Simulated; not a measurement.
# Ga (I4/mmm): further runs

The runs below take Ga through relaxation of cell and atoms, with PBEsol+D4, RPBE+D3(BJ), RPBE+D4.

All numbers are computed with an electronic-structure code; they aren't measurements. Logs are shortened: lines on timing, memory, paths and dates and some standing lists are left out, and cuts for length are marked.

### 1 The structure

It takes space group I4/mmm (No. 139, tetragonal). The conventional cell has a = 2.769 Å, b = 2.769 Å, c = 4.622 Å, α = 90.00°, β = 90.00°, γ = 90.00°. Ga (site symmetry 4/mmm) has 12 Ga at 2.77 to 3.03 Å as nearest neighbours.

This isn't the form of Ga at room conditions, which is orthorhombic.

### 2 Relaxation of cell and atoms, PBEsol+D4

File input.yaml:

```yaml
crystal:
  lattice:
    - [-1.3843987196, 1.3843987196, 2.3112238365]
    - [1.3843987196, -1.3843987196, 2.3112238365]
    - [1.3843987196, 1.3843987196, -2.3112238365]
  atoms:
    - { symbol: Ga, position: [0.0, 0.0, 0.0] }
hamiltonian:
  xc: pbesol
  pseudopotentials: { kind: paw }
  dispersion: d4
kpoints:
  mp_grid: { grid: [13, 13, 13] }
scf:
  occupations: { method: fermi_dirac, width: 0.05 }
output:
  forces: true
  stress: true
  eigenvalues: true
  write_density: true
  write_potential: true
  elf: true
  volumetric_format: npy
relax:
  f_tol: 0.01
  max_steps: 40
  cell: { stress_tol: 0.05 }
```

Potentials or basis: built-in PAW.

Run with:

```sh
$ dft run input.yaml --threads 2 --pin off --max-ram 5632MiB --backend cpu --events-out ev --progress --plain --runs-dir out
```

The program printed:

```text
Warning: RAYON_NUM_THREADS=2 ignored (pool sized by the plan → 2); use --threads N
Engine: dft, aarch64-unknown-linux-gnu
Pseudopotentials: kind: paw
Pseudopotential: Ga, paw, valence charge 13, recommended cutoff 420 eV (normal), Ga.paw
Functional definition: PBEsol
  exchange = pbesol_x
  correlation = pbesol_c
Crystal: 1 atoms, lattice volume = 17.718 Å³
Basis set: ecut = 420 eV, 331 PW (Γ), exchange–correlation on 48×48×48 points (8 copies of the dense FFT grid, shifted against one another)
Bands: 11, of which v1, the nominal top of the filled ones, is band 7 counted from 1 (6 counted from 0)
Symmetry: 16 space group operations
Space group: I4/mmm (ITA 139), of the structure as read, at distance tolerance 2.6e-5 Å
k-points: 196 of 2197
Non-local potential: Ga, projectors of the file, l = 0: 2, l = 1: 2, l = 2: 3, l = 3: 1
PAW form: soft (Blöchl's): semilocal exchange-correlation on the pseudo side does not see the compensation charge
PAW frozen core: Ga, regenerated for the run's functional, and the local potential with it (the file was generated under x = pbe(κ = 0.804, μ = 0.2195149727645171), c = pbe(β = 0.06672455060314922))
PAW one-centre angular grid: Ga, 590 points (default); XC on 64 Gauss nodes
Initial density: superposition of atomic densities (neutral atoms: chi_scale 0, normalization atom), corrected by the library's trained network
Initial wavefunctions: pseudopotential atomic-orbital guess
Functional: x = pbesol(κ = 0.804, μ = 0.12345679012345678), c = pbesol(β = 0.046)
SCF iter   1: F=—  HF=-3743.484025 eV  |F-HF|=—  |Δ(HF+E_count)|=         —  Δρ=1.73e-3  dr2=4.23e-4  ethr=1.77e-3  ⟨swp⟩=5.2  Hψ=12841  notcnv=0
preconditioner: auto → none  [metal: Δε(μ)=0.060 eV  Ē_g=21.924 eV  σ=0.050 eV  W_gap=0.29  n_scr=0 (ndim 8)  ℏωp=31.8 eV  f_vac=0.000  D(μ)=0.33/eV (n_scr^D=0)]
SCF iter   2: F=—  HF=-3743.483457 eV  |F-HF|=—  |Δ(HF+E_count)|=   5.68e-4  Δρ=4.67e-4  dr2=2.73e-5  ethr=3.26e-6  ⟨swp⟩=2.0  Hψ=5159  notcnv=0  defer=7
SCF iter   3: F=—  HF=-3743.483462 eV  |F-HF|=—  |Δ(HF+E_count)|=   5.11e-6  Δρ=2.23e-4  dr2=5.75e-6  ethr=2.10e-7  ⟨swp⟩=1.0  Hψ=2079  notcnv=0  defer=7
iter 4 did not close the SCF: its close was put off for the readings that it lacked (scf_convergence_deferred on its scf_iter line)
SCF iter   4: F=-3743.483465 eV  HF=-3743.483465 eV  |F-HF|=3.03e-8  |Δ(HF+E_count)|=   2.94e-6  Δρ=1.45e-5  dr2=2.86e-8  ethr=4.42e-8  ⟨swp⟩=2.0  Hψ=2344  notcnv=0  defer=7
iter 5 did not close the SCF: its close was put off for the readings that it lacked (scf_convergence_deferred on its scf_iter line)
SCF iter   5: F=-3743.483465 eV  HF=-3743.483465 eV  |F-HF|=1.68e-8  |Δ(HF+E_count)|=   2.52e-9  Δρ=9.95e-6  dr2=8.98e-9  ethr=2.20e-10  ⟨swp⟩=2.0  Hψ=3351  notcnv=0  defer=7
SCF iter   6: F=-3743.483465 eV  HF=-3743.483465 eV  |F-HF|=2.02e-9  |Δ(HF+E_count)|=   5.58e-9  Δρ=3.45e-6  dr2=1.10e-9  ethr=6.91e-11  ⟨swp⟩=5.6  Hψ=10880  notcnv=0
SCF 1 converged in 6 iterations: F = -3743.483465 eV  dr2 = 1.10e-9
relax step   1: F+E_penalty+E_count = -3743.48346528 eV  Δ(F+E_penalty+E_count) = +0.000e0 eV  max|allowed force component| = 0.000e0 eV/Å  Δτ_max = 0.0000 Å  P = -2.826 GPa  Ω = 17.718 Å³  (6 SCF iters, dr2 threshold 1.00e-7 eV, accepted)
Crystal: 1 atoms, lattice volume = 16.776 Å³
Basis set: ecut = 420 eV, 323 PW (Γ), exchange–correlation on 48×48×48 points (8 copies of the dense FFT grid, shifted against one another)
Initial density: handed on by an earlier stage of this run
Initial wavefunctions: those handed on with the density
iter 1 solved again at ethr=4.35e-6 eV; its pass at ethr=3.10e-3 eV (dr2=5.65e-4 eV) is discarded
SCF iter   1: F=—  HF=-3743.491179 eV  |F-HF|=—  |Δ(HF+E_count)|=         —  Δρ=1.84e-3  dr2=5.73e-4  ethr=4.35e-6  ⟨swp⟩=1.7  Hψ=18529  notcnv=0
preconditioner: auto → none  [metal: Δε(μ)=0.053 eV  Ē_g=22.348 eV  σ=0.050 eV  W_gap=0.26  n_scr=0 (ndim 8)  ℏωp=32.7 eV  f_vac=0.000  D(μ)=0.35/eV (n_scr^D=0)]
SCF iter   2: F=—  HF=-3743.491008 eV  |F-HF|=—  |Δ(HF+E_count)|=   1.71e-4  Δρ=8.80e-4  dr2=5.99e-5  ethr=4.35e-6  ⟨swp⟩=2.5  Hψ=3716  notcnv=0
SCF iter   3: F=—  HF=-3743.490991 eV  |F-HF|=—  |Δ(HF+E_count)|=   1.65e-5  Δρ=3.05e-4  dr2=1.27e-5  ethr=4.61e-7  ⟨swp⟩=2.0  Hψ=3136  notcnv=0
SCF iter   4: F=—  HF=-3743.490990 eV  |F-HF|=—  |Δ(HF+E_count)|=   1.48e-6  Δρ=6.65e-5  dr2=2.74e-7  ethr=9.74e-8  ⟨swp⟩=2.4  Hψ=3196  notcnv=0
SCF iter   5: F=-3743.490990 eV  HF=-3743.490990 eV  |F-HF|=7.19e-11  |Δ(HF+E_count)|=   1.63e-7  Δρ=1.57e-6  dr2=1.78e-10  ethr=7.69e-10  ⟨swp⟩=7.3  Hψ=13054  notcnv=0
SCF 2 converged in 5 iterations: F = -3743.490990 eV  dr2 = 1.78e-10
relax step   2: F+E_penalty+E_count = -3743.49099003 eV  Δ(F+E_penalty+E_count) = -7.525e-3 eV  max|allowed force component| = 0.000e0 eV/Å  Δτ_max = 0.0000 Å  P = +0.596 GPa  Ω = 16.776 Å³  energy of the carried Pulay correction = +2.787e-4 eV  (5 SCF iters, dr2 threshold 1.00e-7 eV, accepted)
Crystal: 1 atoms, lattice volume = 16.909 Å³
[... 32 lines left out ...]
Crystal: 1 atoms, lattice volume = 16.887 Å³
iter 1 solved again at ethr=1.07e-7 eV; its pass at ethr=3.10e-3 eV (dr2=1.39e-5 eV) is discarded
SCF iter   1: F=—  HF=-3743.491572 eV  |F-HF|=—  |Δ(HF+E_count)|=         —  Δρ=3.33e-4  dr2=1.81e-5  ethr=1.07e-7  ⟨swp⟩=3.0  Hψ=18807  notcnv=0
preconditioner: auto → none  [metal: Δε(μ)=0.042 eV  Ē_g=22.326 eV  σ=0.050 eV  W_gap=0.21  n_scr=0 (ndim 8)  ℏωp=32.6 eV  f_vac=0.000  D(μ)=0.29/eV (n_scr^D=0)]
SCF iter   2: F=—  HF=-3743.491568 eV  |F-HF|=—  |Δ(HF+E_count)|=   3.19e-6  Δρ=1.50e-4  dr2=3.51e-6  ethr=1.07e-7  ⟨swp⟩=1.0  Hψ=2156  notcnv=0
SCF iter   3: F=—  HF=-3743.491568 eV  |F-HF|=—  |Δ(HF+E_count)|=   7.43e-7  Δρ=1.33e-5  dr2=1.42e-8  ethr=2.70e-8  ⟨swp⟩=1.2  Hψ=2216  notcnv=0
SCF iter   4: F=—  HF=-3743.491568 eV  |F-HF|=—  |Δ(HF+E_count)|=   3.39e-8  Δρ=6.44e-6  dr2=3.48e-9  ethr=1.09e-10  ⟨swp⟩=2.0  Hψ=3437  notcnv=0
SCF iter   5: F=—  HF=-3743.491568 eV  |F-HF|=—  |Δ(HF+E_count)|=  5.78e-10  Δρ=1.22e-6  dr2=1.10e-10  ethr=2.68e-11  ⟨swp⟩=2.4  Hψ=3384  notcnv=0
SCF iter   6: F=-3743.491568 eV  HF=-3743.491568 eV  |F-HF|=4.55e-13  |Δ(HF+E_count)|=  1.27e-11  Δρ=1.51e-7  dr2=1.64e-12  ethr=1.00e-12  ⟨swp⟩=5.5  Hψ=8465  notcnv=0
SCF 7 converged in 6 iterations: F = -3743.491568 eV  dr2 = 1.64e-12
relax step   7: F+E_penalty+E_count = -3743.49156769 eV  Δ(F+E_penalty+E_count) = -7.863e-5 eV  max|allowed force component| = 0.000e0 eV/Å  Δτ_max = 0.0000 Å  P = -0.031 GPa  Ω = 16.887 Å³  energy of the carried Pulay correction = +2.416e-4 eV  (6 SCF iters, accepted)
Basis set: ecut = 420 eV, 323 PW (Γ), exchange–correlation on 40×40×40 points (8 copies of the dense FFT grid, shifted against one another)
Initial wavefunctions: pseudopotential atomic-orbital guess (no wavefunctions were taken with the density)
iter 1 solved again at ethr=1.39e-7 eV; its pass at ethr=3.10e-3 eV (dr2=1.80e-5 eV) is discarded
SCF iter   1: F=—  HF=-3743.491304 eV  |F-HF|=—  |Δ(HF+E_count)|=         —  Δρ=6.67e-5  dr2=2.53e-7  ethr=1.39e-7  ⟨swp⟩=2.4  Hψ=17779  notcnv=0
preconditioner: auto → none  [metal: Δε(μ)=0.042 eV  Ē_g=22.325 eV  σ=0.050 eV  W_gap=0.21  n_scr=0 (ndim 8)  ℏωp=32.6 eV  f_vac=0.000  D(μ)=0.29/eV (n_scr^D=0)]
SCF iter   2: F=—  HF=-3743.491305 eV  |F-HF|=—  |Δ(HF+E_count)|=   8.49e-7  Δρ=6.07e-5  dr2=2.65e-7  ethr=1.94e-9  ⟨swp⟩=2.0  Hψ=3210  notcnv=0
SCF iter   3: F=—  HF=-3743.491305 eV  |F-HF|=—  |Δ(HF+E_count)|=   4.60e-8  Δρ=9.55e-6  dr2=9.73e-9  ethr=1.94e-9  ⟨swp⟩=2.0  Hψ=3370  notcnv=0
SCF iter   4: F=—  HF=-3743.491305 eV  |F-HF|=—  |Δ(HF+E_count)|=   2.65e-8  Δρ=2.16e-6  dr2=3.32e-10  ethr=7.49e-11  ⟨swp⟩=2.0  Hψ=3435  notcnv=0
SCF iter   5: F=-3743.491305 eV  HF=-3743.491305 eV  |F-HF|=9.09e-13  |Δ(HF+E_count)|=  1.54e-10  Δρ=5.10e-8  dr2=2.77e-13  ethr=1.00e-12  ⟨swp⟩=3.3  Hψ=8931  notcnv=0
SCF 8 converged in 5 iterations: F = -3743.491305 eV  dr2 = 2.77e-13
relax step   8: F+E_penalty+E_count = -3743.49130473 eV  Δ(F+E_penalty+E_count) = +2.630e-4 eV  max|allowed force component| = 0.000e0 eV/Å  Δτ_max = 0.0000 Å  P = -0.028 GPa  Ω = 16.887 Å³  stress off target by 3.64e-2 GPa  SCF on the basis re-selected at this cell (its energy is not comparable with the rows above)  (5 SCF iters)
basis re-selected at this cell: Δ(F+E_penalty+E_count) = +2.630e-4 eV, ΔP = +0.003 GPa vs the last step (what re-selecting the basis moved, of the pressure what is left beyond the Pulay correction that the steps carried, after the strain that the cell walked since its last selection, with what the two solves' SCF thresholds leave and, on support functions, any second-order correction that the steps lacked; it is no measure of the basis error at this ecutwfc). The dense FFT grid was sized anew with the basis: this SCF ran on 20×20×20 points, the steps before it on 24×24×24, so part of this shift can come from that change (see relax.cell in the input reference). This SCF's stress stands 3.64e-2 GPa from its target on what of the cell is left free (relax.cell.stress_tol is 5.00e-2 GPa) and its largest allowed force component is 0.00e0 eV/Å (relax.f_tol is 1.00e-2 eV/Å): within both
SCF converged after 5 iterations
Free energy (F): -3743.491305 eV
Harris-Foulkes:  -3743.491305 eV  (|F-HF|=9.09e-13)
Internal energy: -3743.488751 eV  (E = F + TS)
E sigma→0 (E₀):  -3743.490028 eV
Entropy (-TS):   -0.002553 eV (-2.553 meV/atom)
Fermi energy:    11.091093 eV
--- Per-component energies (eV) ---
  E_band       = -18.418865
  E_kinetic    = 115.911659
  E_local      = -1704.563735  (includes V_loc(G=0)·N_el)
  E_nonlocal   = 423.609912
  E_hartree    = 805.865265
  E_xc         = -69.471956
  E_vxc        = -59.157570  (∫ρ·V_xc dr)
  E_paw        = -1946.384194  (= ΣΔE_a)
  E_vpaw       = -405.949510  (= ΣTr[D̂ρ^β])
  E_aug_tail   = -0.000127  (compensation charges beyond the density's cutoff)
  E_ewald      = -1369.009081
  E_disp       = -0.309471  (pairwise vdW)
  E_core_change = 0.862978  (= ΣΔE_core)
  E_smearing   = -0.002553  (= −TS)
  E_closure    = 0.000000  (closes the sum)
  Σ components = -3743.491305   (vs F -3743.491305, Δ=0.00e0)
--- Forces (eV/Å), atoms counted from 1 ---
  atom   1  Ga    -0.00000000    -0.00000000     0.00000000
  max |Σ_I F_I| component: 4.62e-32 eV/Å
--- Stress (GPa, compression-positive) ---
       -0.024183       0.000000       0.000000
        0.000000      -0.024183       0.000000
        0.000000      -0.000000      -0.036407
  P = ⅓ Tr σ = -0.0283 GPa (-0.283 kbar)
--- Band table (eV; the first three rows and the last of 196) ---
  k-point 0: bands = ["-3.9667", "-3.7893", "-3.7872", "-3.7872", "-3.6061", "-0.8030", "24.6042", "24.6298", "24.6298", "27.7406", "27.8708"]
  k-point 1: bands = ["-3.9398", "-3.8020", "-3.7794", "-3.7777", "-3.6198", "-0.5628", "22.9044", "23.3160", "23.8448", "25.6134", "29.1639"]
  k-point 2: bands = ["-3.8634", "-3.8433", "-3.7608", "-3.7502", "-3.6571", "0.1652", "20.5650", "21.2473", "22.2720", "23.5228", "28.5091"]
  k-point 195: bands = ["-4.1003", "-4.0085", "-3.5573", "-3.5505", "-3.5421", "7.0987", "7.2512", "16.5229", "18.2876", "21.8494", "23.7932"]
--- Relaxed structure (7 steps of the walk, 6 accepted, 1 SCFs on fresh bases) ---
  F+E_penalty+E_count = -3743.49130473 eV   max|allowed force component| = 0.000e0 eV/Å   (the final SCF, on the basis selected at the relaxed cell)
  cell:  # Å, volume = 16.8874 Å³
    - [-1.3750106942234457, 1.3750106942234457, 2.2330087803863874]
    - [1.3750106942234457, -1.3750106942234457, 2.2330087803863874]
    - [1.3750106942234457, 1.3750106942234457, -2.2330087803863874]
  atoms:
    - { symbol: Ga, position: [0.0, 0.0, 0.0] }
```

Run time: 19 s. Hardware: 2 threads of Arm Neoverse N1, shared host; peak memory 0.33 GiB.

Results:

| Property | Result |
| --- | --- |
| Free energy | -3743.4913 eV |
| Relaxed volume | 16.89 Å³/atom |
| Relaxed cell | a = 2.961 Å, b = 2.961 Å, c = 2.961 Å, α = 124.66°, β = 124.66°, γ = 82.10° |
| Space group after relaxing (to 0.05 Å) | I4/mmm (No. 139) |
| Energy gained by relaxing | 7.8 meV/atom |
| Ionic steps | 7 |
| Pressure after relaxing | 0.0 GPa |
| Band gap on the k mesh | none (metal or under the smearing width) |

Step by step:
```
step  energy change (eV)  largest force (eV/Å)  volume (Å³)
   1              0.0000                0.0000        17.72
   2             -0.0075                0.0000        16.78
   3             -0.0078                0.0000        16.91
   4             -0.0079                0.0000        16.91
   5             -0.0080                0.0000        16.90
   6             -0.0081                0.0000        16.89
   7             -0.0078                0.0000        16.89
```

Final structure:
```
Ga
1.0
    -1.37501    1.37501    2.23301
     1.37501   -1.37501    2.23301
     1.37501    1.37501   -2.23301
Ga
1
Cartesian
  0.0000 0.0000 0.0000
```

Caveat: the plane-wave basis is chosen anew once the cell has moved, so the energies of steps on either side of that aren't comparable; pairwise dispersion overbinds metals, which lowers pressure and volume; the PAW data sets come from PBE, with cores solved anew for the run's functional, which leaves a small shift of forces and pressure.

### 3 Relaxation of cell and atoms, RPBE+D3(BJ)

Changes to input.yaml since step 2:

```diff
@@ -8,5 +8,5 @@
 hamiltonian:
-  xc: pbesol
+  xc: rpbe
   pseudopotentials: { kind: paw }
-  dispersion: d4
+  dispersion: d3bj
 kpoints:
@@ -19,6 +19,2 @@
   eigenvalues: true
-  write_density: true
-  write_potential: true
-  elf: true
-  volumetric_format: npy
 relax:
```

Potentials or basis: built-in PAW.

Run with:

```sh
$ dft run input.yaml --threads 2 --pin off --max-ram 5632MiB --backend cpu --events-out ev --progress --plain --runs-dir out
```

Wall time 15 s (2 threads of Arm Neoverse N1, shared host); peak memory 0.33 GiB.

It converged, with:

* Free energy: -3790.5725 eV
* Relaxed volume: 14.59 Å³/atom
* Relaxed cell: a = 2.810 Å, b = 2.810 Å, c = 2.810 Å, α = 124.15°, β = 124.15°, γ = 82.95°
* Space group after relaxing (to 0.05 Å): I4/mmm (No. 139)
* Energy gained by relaxing: 174.7 meV/atom
* Ionic steps: 7
* Pressure after relaxing: 0.0 GPa
* Band gap on the k mesh: none (metal or under the smearing width)

Step by step:
| step | energy change (eV) | largest force (eV/Å) | volume (Å³) |
| --- | --- | --- | --- |
| 1 | 0.0000 | 0.0000 | 17.72 |
| 2 | -0.1442 | 0.0000 | 15.72 |
| 3 | -0.1747 | 0.0000 | 14.43 |
| 4 | -0.1761 | 0.0000 | 14.59 |
| 5 | -0.1761 | 0.0000 | 14.59 |
| 6 | -0.1761 | 0.0000 | 14.59 |
| 7 | -0.1747 | 0.0000 | 14.59 |

Final structure:
```cif
data_structure
_symmetry_space_group_name_H-M 'P 1'
_symmetry_Int_Tables_number 1
_cell_length_a 2.8104
_cell_length_b 2.8104
_cell_length_c 2.8104
_cell_angle_alpha 124.150
_cell_angle_beta 124.150
_cell_angle_gamma 82.951
_cell_volume 14.59
loop_
_atom_site_label
_atom_site_type_symbol
_atom_site_fract_x
_atom_site_fract_y
_atom_site_fract_z
_atom_site_occupancy
Ga1 Ga 0.00000 0.00000 0.00000 1
```

Levels at points of the mesh, in eV from the Fermi level:
```tsv
k point	band 4	band 5	band 6	band 7	band 8	band 9
(0.00, 0.00, 0.00)	-15.25	-15.03	-13.35	15.29	15.29	15.54
```

Caveat: the volume moved by over 15 %; the plane-wave basis is chosen anew once the cell has moved, so the energies of steps on either side of that aren't comparable; pairwise dispersion overbinds metals, which lowers pressure and volume; the PAW data sets come from PBE, with cores solved anew for the run's functional, which leaves a small shift of forces and pressure.

### 4 Relaxation of cell and atoms, RPBE+D4

Changes to input.yaml since step 3:

```diff
@@ -10,3 +10,3 @@
   pseudopotentials: { kind: paw }
-  dispersion: d3bj
+  dispersion: d4
 kpoints:
```

Run with:

```sh
$ dft run input.yaml --threads 2 --pin off --max-ram 5632MiB --backend cpu --events-out ev --progress --plain --runs-dir out
```

Wall time 19 s (2 threads of Arm Neoverse N1, shared host); peak memory 0.33 GiB.

It converged, with:

```yaml
Free_energy: -3789.4974 eV
Relaxed_volume: 16.94 Å³/atom
Relaxed_cell: a = 2.961 Å, b = 2.961 Å, c = 2.961 Å, α = 124.52°, β = 124.52°, γ = 82.34°
Space_group_after_relaxing_to_0.05_Å: I4/mmm (No. 139)
Energy_gained_by_relaxing: 7.1 meV/atom
Ionic_steps: 7
Pressure_after_relaxing: 0.0 GPa
Band_gap_on_the_k_mesh: none (metal or under the smearing width)
```

Step by step:
```csv
step,energy change (eV),largest force (eV/Å),volume (Å³)
1,0.0000,0.0000,17.72
2,-0.0067,0.0000,16.89
3,-0.0072,0.0000,16.92
4,-0.0073,0.0000,16.97
5,-0.0075,0.0000,16.95
6,-0.0075,0.0000,16.94
7,-0.0071,0.0000,16.94
```

Final structure:
```
Ga
1.0
    -1.37846    1.37846    2.22937
     1.37846   -1.37846    2.22937
     1.37846    1.37846   -2.22937
Ga
1
Direct
  0.00000 0.00000 0.00000
```

Levels at points of the mesh, in eV from the Fermi level:
| k point | band 3 | band 4 | band 5 | band 6 | band 7 | band 8 | band 9 | band 10 |
| --- | --- | --- | --- | --- | --- | --- | --- | --- |
| (0.00, 0.00, 0.00) | -14.94 | -14.94 | -14.76 | -11.88 | 13.57 | 13.57 | 13.59 | 16.56 |

Caveat: the plane-wave basis is chosen anew once the cell has moved, so the energies of steps on either side of that aren't comparable; pairwise dispersion overbinds metals, which lowers pressure and volume; the PAW data sets come from PBE, with cores solved anew for the run's functional, which leaves a small shift of forces and pressure.

### 5 Overview

| level | gap on the mesh (eV) | pressure (GPa) | relaxed volume (Å³/atom) |
| --- | --- | --- | --- |
| PBEsol+D4 | none | 0.0 | 16.89 |
| RPBE+D3(BJ) | none | 0.0 | 14.59 |
| RPBE+D4 | none | 0.0 | 16.94 |

Alike in all rows: task relaxation of cell and atoms; potentials or basis built-in PAW; no spin polarisation; cell relaxed; k mesh 13 × 13 × 13; cutoff (eV) 420; smearing fermi-dirac 0.05 eV.

Caveats: the plane-wave basis is chosen anew once the cell has moved, so the energies of steps on either side of that aren't comparable; pairwise dispersion overbinds metals, which lowers pressure and volume; the PAW data sets come from PBE, with cores solved anew for the run's functional, which leaves a small shift of forces and pressure; the volume moved by over 15 % (some runs).

Total energies depend on the potentials used, so only differences within one code and one set of settings carry meaning.
